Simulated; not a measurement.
## Strain response of BaSi2

Level of theory: DFT PBE, scalar-relativistic, plane waves, PAW. Run with 420 eV cutoff, 12×12×8 k-mesh, Gaussian smearing of 0.10 eV, no spin polarisation.

The relaxed crystal:

```
Ba Si
1.0
     4.07044    0.00000    0.00000
    -2.03522    3.52511    0.00000
     0.00000    0.00000    5.33658
Ba Si
1 2
Direct
  0.00000 0.00000 0.00000
  0.33333 0.66667 0.43632
  0.66667 0.33333 0.56368
```

Deformation: c alone is stretched, the rest of the cell is held and the atoms relax, all within the symmetry that the strain leaves. Energies are extrapolated to zero smearing. Stress is positive in compression, on the Cartesian axes of the cell above.

```
strain (%)  ΔE (meV/atom) a (Å) b (Å) c (Å)  σxx (GPa)  σyy (GPa)  σzz (GPa)
      -4.5           12.6  4.070  4.070  5.096       1.52       1.52       3.54
      -3.0            5.6  4.070  4.070  5.176       0.94       0.94       2.31
      -1.5            1.4  4.070  4.070  5.257       0.44       0.44       1.13
      +0.0            0.0  4.070  4.070  5.337       0.00       0.00       0.00
      +1.5            1.3  4.070  4.070  5.417      -0.39      -0.39      -1.06
      +3.0            5.0  4.070  4.070  5.497      -0.72      -0.72      -2.06
      +4.5           11.1  4.070  4.070  5.577      -1.01      -1.01      -3.02
```

Wall times with 3 atoms in the input, where recorded: PBE single point, 8.6 s; PBE relaxation (6 runs), 18 to 20 s each. They ran on one thread (processor not recorded). Launch command of the longest: `dft run input.yaml --threads 1 --pin off --max-ram 1331MiB --backend cpu --events-out ev --progress --plain --runs-dir out`. Each time covers all that its run computed. The program was a development build.
